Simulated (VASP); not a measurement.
Here is a VASP 6.6.1 calculation.

Contents of INCAR:

```
PREC = Accurate ; ENCUT = 520
EDIFF = 1E-7 ; ISMEAR = 0
SIGMA = 0.02 ; LREAL = F
LASPH = T ; NELM = 100
ALGO = Normal ; ISIF = 2
LWAVE = F ; LCHARG = F
GGA = PE ; ICORELEVEL = 1
```

Contents of KPOINTS:

```
Automatic mesh
0
Gamma
  10 10 5
```

Contents of POSCAR:

```
CuO
1.0
    2.3446500000     -1.7134000000      0.0000000000
    2.3446500000      1.7134000000      0.0000000000
   -0.8605543552      0.0000000000      5.0594363927
Cu O
2 2
Direct
    0.4968000000      0.0032000000      0.5000000000
    0.0032000000      0.4968000000      0.0000000000
    0.4056000000      0.5714000000      0.7537000000
    0.5714000000      0.4056000000      0.2537000000
```

Potentials or basis: VASP PAW PBE potentials, release 64 (Cu, O).

Run with:

```bash
$ cat potpaw_PBE.64/Cu/POTCAR potpaw_PBE.64/O/POTCAR > POTCAR
$ mpirun -np 1 vasp_std > vasp.out
```

Q: What does it give for the largest force?

A: 0.788 eV/Å.

Q: What does it give for the band gap on the k mesh?

A: None (metal or under the smearing width).

Q: Estimate the pressure.

A: 6.3 GPa.

Stress tensor (GPa, compression positive):
```
 6.32  0.00 -1.98
 0.00  6.87  0.00
-1.98  0.00  5.76
```

Caveat: the run has no spin polarisation; semilocal functionals often make such compounds metallic where correlation or magnetic order opens a gap, which also shifts bond lengths. With open d or f shells a metallic result of PBE can be an artefact of self-interaction; +U or a hybrid may open a gap.

The VASP run behind this (4 atoms in its input) needed 45 s of wall time on one MPI rank of Intel Xeon 6975P-C (Granite Rapids). The host was shared with other jobs, which can slow a run.
